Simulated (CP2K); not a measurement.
# MnBr2 under changes of volume

One of the cells (26.075 Å³/atom); the others are scaled copies at fixed shape and fractional positions:

```
CELL_PARAMETERS angstrom
3.82000 0.00000 0.00000
-1.91000 3.30822 0.00000
0.00000 0.00000 6.19000
ATOMIC_POSITIONS crystal
Br 0.66667 0.33333 0.75000
Br 0.33333 0.66667 0.25000
Mn 0.00000 0.00000 0.00000
```

```yaml
Program: CP2K 2026.2
Functional: PBEsol
Potentials_or_basis: POTENTIAL_UZH Br GTH-PBE-q7; GTH_POTENTIALS Mn GTH-PBE-q15; TZVP-MOLOPT-PBE-GTH, TZVP-MOLOPT-SR-GTH basis
Density_cutoff: 6803 eV
k_mesh: 8 × 8 × 5
Occupations: fermi-dirac, width 0.05 eV
Spin: collinear spin, ferromagnetic start
Starting_moments: "[0.0, 0.0, 4.0] μB"
```

```csv
volume (Å³/atom),energy over the lowest point (meV/atom),pressure (GPa),largest force (eV/Å)
24.511,5.66,2.1,0.056
25.032,?,?,?
25.554,0.00,-0.1,0.194
26.075,1.73,-1.0,0.306
26.597,6.26,-1.8,0.408
27.118,13.30,-2.5,0.502
27.640,22.57,-3.2,0.590
```

Problem. What does the run at 25.032 Å³/atom give?

Solution. Energy over the lowest point 1.42 meV/atom; pressure 1.0 GPa; largest force 0.073 eV/Å.

Worked out: A Birch-Murnaghan fit of order 3 (a polynomial in V^(-2/3)) to the other rows has its minimum at 25.50 Å³/atom with B0 = V·E''(V) = 45 GPa and B' = 3.4 at fixed shape and positions, which overstates the stiffness. It gives 1.19 meV/atom at 25.032 Å³/atom, against the run's 1.42, and -dE/dV = 0.9 GPa, against 1.0.

Energies are extrapolated to zero smearing.

Caveats: the potentials were made for another functional, which shifts forces and pressure; the cell's inner coordinates are idealised or old, which leaves forces on the atoms; this functional lacks dispersion, which binds the layers, so the pressure and a relaxed spacing across them are unreliable; the basis of atomic orbitals isn't converged, which shifts pressures, moduli and gaps.

Timing: 7 timed runs behind this (PBEsol single point; inputs of 3 atoms) took 33 to 45 s of wall time each (median 38 s), on one thread of Arm Neoverse V2. Launch command: `OMP_NUM_THREADS=1 cp2k.psmp -i mnbr2_eos.inp -o mnbr2_eos.out`. The hosts were shared with other jobs.
